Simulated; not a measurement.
## NaTaWO6 — quadrupolar parameters

The cell is a Materials Project structure (computed, not necessarily an observed phase), atoms as given.

Space group Imma (No. 74); a = 7.3804, b = 7.4273, c = 10.4782 Å.

```
site  Wyckoff  site symmetry       x       y       z
  Na       4b          2/m..  0.5000  0.5000  0.0000
  Ta       4c          .2/m.  0.2500  0.2500  0.2500
   W       4a          2/m..  0.0000  0.0000  0.0000
  O7      16j              1  0.1873  0.9365  0.8790
  O9       4e            mm2  0.0000  0.7500  0.0577
 O12       4e            mm2  0.0000  0.7500  0.6804
```

One atom of each set is listed; the run and its k-mesh use a cell of 18 atoms with edges of 7.41, 7.41, 7.41 Å.

Computed with an electronic-structure code: DFT, PBE, plane waves and PAW, scalar-relativistic, 420 eV cutoff, Γ-centred 5×5×5 k-points, Fermi–Dirac smearing 0.02 eV.

Conventions: |V_zz| ≥ |V_yy| ≥ |V_xx|, η = (V_xx − V_yy)/V_zz, C_Q = eQV_zz/h.

23Na: I = 3/2, Q = 104.0 mb; ¹⁸¹Ta: I = 7/2, Q = 3170 mb; ¹⁷O: I = 5/2, Q = -25.58 mb. Nuclear quadrupole moments: year-2017 set (Pyykkö).

Q: Give the quadrupolar parameters of the distinct sites.

A: 

```
site  atoms                                                     first shell  V_xx, V_yy, V_zz (10²¹ V/m²)     η  C_Q (MHz)
  Na      2                                              6 O at 2.65–2.67 Å            -0.72, -0.87, 1.59  0.09       3.99
  Ta      2                                              6 O at 1.98–1.99 Å            -0.43, -7.14, 7.57  0.89        580
   W      2                                              6 O at 1.93–1.95 Å           -3.94, -7.52, 11.47  0.31          –
  O7      8  1 W at 1.93 Å, 1 Ta at 1.99 Å, angle 141°; also 1 Na at 2.67 Å            -0.86, -1.03, 1.89  0.09      -1.17
  O9      2                                       2 W at 1.95 Å, angle 144°            -1.76, -1.83, 3.59  0.02      -2.22
 O12      2                 2 Ta at 1.98 Å, angle 137°; also 2 Na at 2.65 Å            0.008, 0.53, -0.54  0.97      0.331
```

At O7 and O9 V_zz runs parallel to the line that joins its two neighbours (within 5°) in each case.

W has no stable isotope with a ground-state quadrupole moment in the table, so no C_Q is given.

The largest force is 0.5 eV/Å, so the atoms aren't at the calculated equilibrium and relaxing them would move these values. Without spin–orbit coupling the gradients at and beside Ta and W can be off by some per cent, at some sites by more. With these PAW files V_zz is typically within 2 to 3 % of all-electron values, but misses above 10 % occur on Ta. Where η is near 1 the sign of V_zz means little.

The run behind this (18 atoms in its input) took 32 s of wall time on one thread of Intel Xeon 6975P-C (Granite Rapids). Launch command: `dft run input.yaml --threads 1 --pin off --max-ram 2560MiB --backend cpu --events-out ev --progress --plain --runs-dir out`. The host was shared, so the time is rough. The program was a development build.
